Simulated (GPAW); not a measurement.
The system is WS2, a slab with vacuum.

```
W S
1.0
     3.18352    0.00000    0.00000
    -1.59176    2.75701    0.00000
     0.00000    0.00000   16.95058
W S
1 2
Direct
  0.00000 0.00000 0.00000
  0.33333 0.66667 0.09200
  0.33333 0.66667 0.90800
```

Program: GPAW 26.7.0. Alike in all runs: no spin polarisation; cell as given; smearing fermi-dirac 0.05 eV.

Task: Order these runs on this cell by their band gap on the k mesh, lowest first.
A. level HSE06; potentials or basis GPAW PAW data sets (gpaw-data 1.2.1), pw; k mesh 5 × 5 × 1; cutoff (eV) 450; maxiter 60; mesh quality coarse
B. level PBEsol; potentials or basis PAW data sets generated in the run's folder for this functional, pw; k mesh 10 × 10 × 2; cutoff (eV) 600; maxiter 150; mesh quality not flagged
C. level r2SCAN; potentials or basis GPAW PAW data sets (gpaw-data 1.2.1), pw; k mesh 8 × 8 × 2; cutoff (eV) 600; maxiter 150; band path GMKGALHA,LM,KH; band points 80; mesh quality not flagged

Result: B (1.98 eV), C (2.16 eV), A (2.78 eV).

Caveats: some runs use coarse meshes; spin-orbit coupling is left out, which moves the levels of the heavy elements; exact exchange converges slowly with the k mesh, and this mesh is small (some runs).

A k mesh can miss the band edges.

Not every run made on this cell is shown here.

Wall-clock times with 3 atoms in the input: PBEsol single point, 77 s on one thread of Arm Neoverse V1; r2SCAN band structure, 8.6 min on one thread of Arm Neoverse V2; HSE06 single point, 15 min on one thread of AMD EPYC 9R45 (Zen 5). The times give a sense of scale, and aren't a controlled comparison. The hosts were shared with other jobs, which can slow a run.
